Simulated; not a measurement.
Clean, relaxed (111) surface of AlP, space group F-43m (No. 216) (top face towards +c; atoms held fixed, by place in the list: 1, 2, 3):

```
CELL_PARAMETERS angstrom
3.87390 0.00000 0.00000
-1.93695 3.35490 0.00000
0.00000 0.00000 24.11681
ATOMIC_POSITIONS crystal
P 0.00000 0.00000 0.35245
Al 0.33333 0.66667 0.38524
P 0.33333 0.66667 0.48361
Al 0.66667 0.33333 0.51184
P 0.66667 0.33333 0.61581
Al 0.00000 0.00000 0.63979
```

The calculation used DFT r2SCAN, scalar-relativistic, plane waves, PAW. Cutoff 500 eV; k points 9×9×1 on the computed 6-atom cell (Γ-centred); Gaussian smearing, width 0.05 eV; no spin polarisation. A dipole correction removes the field between periodic images along c.

CO is put at the hollow (P-P-P) at (0.33, 0.67), 0.4 Å under the top layer site, one adsorbate per 13.0 Å², and relaxed. The adsorption energy is E(slab + adsorbate) − E(slab) − E(free adsorbate, spin-polarised where open-shell). Heights count from the highest slab atom after relaxation. Bonded neighbours lie within 1.25 times the sum of covalent radii (1.35 for H) and, on that scale, within 12 % of the closest. With the adsorbate the cell is lengthened along c to keep the vacuum.

Q: How strongly does it bind, and where does its anchoring atom end?

A: -0.35 eV; at (0.33, 0.67), 0 bonded neighbours.

Q: How high does its anchoring atom sit over the highest slab atom, and what is the shortest contact with the surface?

A: 1.99 Å; C–Al 2.99 Å.

Q: The clean face has a work function of 3.11 eV. How does the adsorbate change it?

A: By +1.71 eV.

Q: Does the adsorbate stay in one piece?

A: Yes.

Each end is the local minimum or symmetric point that its start leads to. This ideal cut is polar: the work functions of its two faces differ by 3.4 eV. Real polar faces reconstruct or get covered, and then bind electron donors or acceptors far more weakly. The slab is only 7.1 Å thick, so the energies aren't converged with thickness.

Wall times, where recorded: r2SCAN cell relaxation (2 atoms), 7.1 s on 2 threads; r2SCAN relaxation (5 runs, 2 to 8 atoms), 16 s to 3.1 min each on 2 to 4 threads. They ran on Intel Xeon 6975P-C (Granite Rapids) or Intel Xeon Platinum 8259CL (Skylake/Cascade Lake), where recorded. Launch command of the longest: `dft run input.yaml --threads 2 --pin off --max-ram 5120MiB --backend cpu --events-out ev --progress --plain --runs-dir out`. This isn't a like-for-like benchmark. Some hosts were shared, so the times are rough. The program was a development build.
